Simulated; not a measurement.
Input and command of a plane-wave DFT calculation:

```yaml
crystal:
  lattice:
    - [0.0, 2.2535006075, 2.2535006075]
    - [2.2535006075, 0.0, 2.2535006075]
    - [2.2535006075, 2.2535006075, 0.0]
  atoms:
    - { symbol: Ga, position: [0.0, 0.0, 0.0] }
    - { symbol: "N", position: [0.75, 0.75, 0.8206008355] }
basis:
  ecutwfc: 500
kpoints:
  mp_grid: { grid: [10, 10, 10] }
hamiltonian:
  xc: r2scan
scf:
  occupations: { method: gaussian, width: 0.05 }
output:
  forces: true
  stress: true
  eigenvalues: true
```

```bash
dft run input.yaml --threads 1 --pin off --max-ram 2560MiB --backend cpu --events-out ev --progress --plain --runs-dir out
```

Processor: Intel(R) Xeon(R) Platinum 8488C (Sapphire Rapids), 1 thread, on a host shared with other jobs.

How long does it run, and how much memory does it take?

About 11 s on 1 thread of Intel(R) Xeon(R) Platinum 8488C (Sapphire Rapids) (shared host), peak memory 0.5 GiB. It solves 13 bands at 282 k points (the mesh reduced by symmetry) with about 561 plane waves, in 8 SCF iterations.
